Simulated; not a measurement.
Input, command and steps of a relaxation.

```yaml
crystal:
  lattice:
    - [2.7917434463, 0.0, 0.0]
    - [0.0, 2.7917434463, 0.0]
    - [0.0, 0.0, 5.6763357843]
  atoms:
    - { symbol: Ga, position: [0.5, 0.5, 0.28280045] }
    - { symbol: Ga, position: [0.5, 0.5, 0.71719955] }
    - { symbol: Cu, position: [0.0, 0.0, 0.0] }
basis:
  ecutwfc: 500
kpoints:
  mp_grid: { grid: [16, 16, 8] }
hamiltonian:
  xc: r2scan
scf:
  occupations: { method: gaussian, width: 0.1 }
output:
  forces: true
  stress: true
  eigenvalues: true
relax:
  adjacent_minimum: "off"
  f_tol: 0.01
  max_steps: 30
  cell: { stress_tol: 0.1, fix: [volume] }
```

```bash
dft run input.yaml --threads 1 --pin off --max-ram 2560MiB --backend cpu --events-out ev --progress --plain --runs-dir out
```

Method: DFT r2SCAN, scalar-relativistic, plane waves, PAW.

The volume is held at 0.97 times that of the relaxed cell.

Of 4 frames 3 are shown, positions in Å and forces in eV/Å; the SCF threshold varies from step to step. Steps run on the plane waves of an earlier cell, with a Pulay correction in the pressure. The basis is chosen afresh for the last frame, the zero of the energies, and at times for earlier ones too; energy and pressure can step there, also at an unchanged geometry. Where two frames share a geometry here, they differ by under 2 meV/atom and 0.3 GPa.

```xyz
3
Lattice="2.7917 0.0000 0.0000 0.0000 2.7917 0.0000 0.0000 0.0000 5.6763" Properties=species:S:1:pos:R:3:forces:R:3 pbc="T T T" step=1 free_energy_over_end_meV_per_atom=0.16 pressure_GPa=3.13
Ga    1.3959    1.3959    1.6053    0.0000    0.0000    0.0676
Ga    1.3959    1.3959    4.0711    0.0000    0.0000   -0.0676
Cu    0.0000    0.0000    0.0000    0.0000    0.0000    0.0000
3
Lattice="2.7893 0.0000 0.0000 0.0000 2.7893 0.0000 0.0000 0.0000 5.6863" Properties=species:S:1:pos:R:3:forces:R:3 pbc="T T T" step=2 free_energy_over_end_meV_per_atom=0.02 pressure_GPa=3.04
Ga    1.3946    1.3946    1.6119    0.0000    0.0000    0.0222
Ga    1.3946    1.3946    4.0744    0.0000    0.0000   -0.0222
Cu    0.0000    0.0000    0.0000    0.0000    0.0000    0.0000
3
Lattice="2.7880 0.0000 0.0000 0.0000 2.7880 0.0000 0.0000 0.0000 5.6916" Properties=species:S:1:pos:R:3:forces:R:3 pbc="T T T" step=4 free_energy_over_end_meV_per_atom=0.00 pressure_GPa=3.00
Ga    1.3940    1.3940    1.6153    0.0000    0.0000    0.0000
Ga    1.3940    1.3940    4.0763    0.0000    0.0000    0.0000
Cu    0.0000    0.0000    0.0000    0.0000    0.0000    0.0000
```

Time: 2.2 min on 1 thread of Intel(R) Xeon(R) Platinum 8259CL CPU @ 2.50GHz (Skylake/Cascade Lake) (shared host), peak memory 0.73 GiB.